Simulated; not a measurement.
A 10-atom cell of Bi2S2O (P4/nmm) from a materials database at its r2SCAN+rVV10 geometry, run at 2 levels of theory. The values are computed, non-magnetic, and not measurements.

The PBE+SOC input:
```yaml
crystal:
  lattice:
    - [3.9485055651, 0.0, 0.0]
    - [0.0, 3.9485055651, 0.0]
    - [0.0, 0.0, 13.9083290504]
  atoms:
    - { symbol: Bi, position: [0.0, 0.5, 0.8669565197] }
    - { symbol: Bi, position: [0.5, 0.0, 0.1330434803] }
    - { symbol: Bi, position: [0.5, 0.0, 0.589811694] }
    - { symbol: Bi, position: [0.0, 0.5, 0.410188306] }
    - { symbol: S, position: [0.5, 0.0, 0.8929343116] }
    - { symbol: S, position: [0.0, 0.5, 0.1070656884] }
    - { symbol: S, position: [0.0, 0.5, 0.6870207994] }
    - { symbol: S, position: [0.5, 0.0, 0.3129792006] }
    - { symbol: O, position: [0.0, 0.0, 0.5] }
    - { symbol: O, position: [0.5, 0.5, 0.5] }
kpoints:
  mp_grid: { grid: [6, 6, 2] }
  band_path:
    path:
      - [0.0, 0.0, 0.0]
      - [0.0, 0.5, 0.0]
      - [0.5, 0.5, 0.0]
      - [0.0, 0.0, 0.5]
      - [0.0, 0.5, 0.5]
      - [0.5, 0.5, 0.5]
      - [0.0, 0.471354, 0.0]
      - [0.0, 0.476562, 0.0]
      - [0.0, 0.45, 0.0]
    npoints: 1
hamiltonian:
  xc: pbe
scf:
  occupations: { method: fermi_dirac, width: 0.02 }
  n_extra_bands: 12
magnetization:
  noncollinear: true
  spin_orbit: true
output:
  forces: true
  stress: true
  eigenvalues: true
  write_density: true
  write_potential: true
  elf: true
  volumetric_format: npy
```

Main results, then, where recorded, the levels near the gap in eV from the Fermi energy (columns number the bands from 0), one row a point of the path (Γ, X, M, Z, R, A, Γ–X (0.94), Γ–X (0.95), Γ–X (0.90)):
```
Crystal: 10 atoms, lattice volume = 216.841 Å³
Symmetry: 16 space group operations + 16 with time reversal
Magnetic group: BNS 129.412 (UNI 1072)
```
```
Basis set: ecut = 420 eV, 4263 PW (Γ)
k-points: 20 of 72
SCF 1 converged in 10 iterations: F = -54496.996037 eV  dr2 = 5.52e-8
Free energy (F): -54496.996037 eV
Fermi energy:    8.992228 eV
--- Forces (eV/Å), atoms counted from 1 ---
  atom   1  Bi      0.00000      0.00000      0.19273
  atom   2  Bi      0.00000      0.00000    -0.19273
  atom   3  Bi      0.00000      0.00000      0.53066
  atom   4  Bi      0.00000      0.00000    -0.53066
  atom   5  S       0.00000      0.00000      0.01720
  atom   6  S       0.00000      0.00000    -0.01720
  atom   7  S       0.00000      0.00000    -0.18158
  atom   8  S       0.00000      0.00000      0.18158
  atom   9  O       0.00000      0.00000      0.00000
  atom  10  O       0.00000      0.00000      0.00000
--- Stress (GPa, compression-positive) ---
        3.334768       0.000000       0.000000
        0.000000       3.334768       0.000000
        0.000000       0.000000       3.652073
  P = ⅓ Tr σ = 3.4405 GPa (34.405 kbar)
```

PBE+SOC gives a direct gap of 0.39 eV at Γ–X (0.94 of the way from Γ).

HSE06. Against the first input these blocks differ (the band path and keys that only write files left aside):
```yaml
kpoints:
  mp_grid: { grid: [4, 4, 2] }
hamiltonian:
  xc: hse06
scf:
  occupations: { method: fixed }
  n_extra_bands: 6
```
(magnetization left out)

```
Basis set: ecut = 420 eV, 4263 PW (Γ)
k-points: 12 of 32
SCF 1 stopped early in 6 iterations: F = -54330.837634 eV  dr2 = 1.96e-5
Exchange kernel: α = 0.2500, screened, ω = 0.2079 Å⁻¹, Wigner–Seitz truncation, v(0) = 1037.9795 eV·Å³, q-mesh 4×4×2
SCF 2 stopped early in 7 iterations: F = -54346.818378 eV  dr2 = 1.19e-5
hybrid outer 1: dexx = +4.411e-2 eV, tail = 1.55e-4 eV
SCF 3 converged in 6 iterations: F = -54346.816561 eV  dr2 = 1.02e-9
hybrid outer 2: dexx = +3.975e-6 eV, tail = 3.59e-8 eV, Δε = 4.59e-3 eV, ΔF = 1.58e-2 eV/Å
SCF 4 converged in 2 iterations: F = -54346.816561 eV  dr2 = 3.54e-10
hybrid outer 3: dexx = +1.317e-9 eV, tail = 7.42e-10 eV, Δε = 4.20e-5 eV, ΔF = 2.69e-4 eV/Å
Free energy (F): -54346.816561 eV
Fermi energy:    8.426372 eV
--- Forces (eV/Å), atoms counted from 1 ---
  atom   1  Bi      0.00000      0.00000    -0.13918
  atom   2  Bi      0.00000      0.00000      0.13918
  atom   3  Bi      0.00000      0.00000    -0.17373
  atom   4  Bi      0.00000      0.00000      0.17373
  atom   5  S       0.00000      0.00000      0.02463
  atom   6  S       0.00000      0.00000    -0.02463
  atom   7  S       0.00000      0.00000      0.13463
  atom   8  S       0.00000      0.00000    -0.13463
  atom   9  O       0.00000      0.00000      0.00000
  atom  10  O       0.00000      0.00000      0.00000
--- Stress (GPa, compression-positive) ---
        0.152647       0.000000       0.000000
        0.000000       0.152647       0.000000
        0.000000       0.000000       0.093376
  P = ⅓ Tr σ = 0.1329 GPa (1.329 kbar)
```
```tsv
band_45	band_46	band_47	band_48	band_49	band_50
-1.176	-1.176	-1.142	2.037	2.886	4.670
-0.701	0.000	0.000	1.368	1.368	1.917
-1.959	-1.576	-1.576	3.588	3.588	4.751
-1.329	-1.153	-1.153	2.153	3.003	4.646
-0.726	-0.007	-0.007	1.376	1.376	1.915
-2.005	-1.417	-1.417	3.799	3.799	4.490
-0.659	-0.110	0.034	1.335	1.497	1.902
-0.665	-0.086	0.035	1.333	1.468	1.901
-0.644	-0.222	0.001	1.383	1.637	1.930
```

HSE06 gives a direct gap of 1.30 eV at Γ–X (0.95 of the way from Γ). The mean stress, +0.1 GPa, is small, and the program warns that its thresholds are loose for a hybrid's stress.

Small level splittings and stresses of the hybrids carry the error of their coarser meshes.

Totals of different functionals, or with and without spin-orbit coupling, can't be compared.

Only the levels marked +SOC include spin-orbit coupling.

The meshes of the hybrids are coarse, so their gaps aren't converged to the digits shown.

Cost: 5 timed runs behind this (inputs of 10 atoms) took 11 s to 3.3 min of wall time each (median 79 s), on 4 threads of Arm Neoverse V1. For example: PBE band structure, 11 s; r2SCAN+rVV10 relaxation, 99 s; HSE06 single point, 3.3 min. Launch command: `dft run input.yaml --threads 4 --pin off --max-ram 7372MiB --backend cpu --events-out ev --progress --plain --runs-dir out`. Each time covers all that its run computed. The hosts were shared, so the times are rough. The program was a development build.
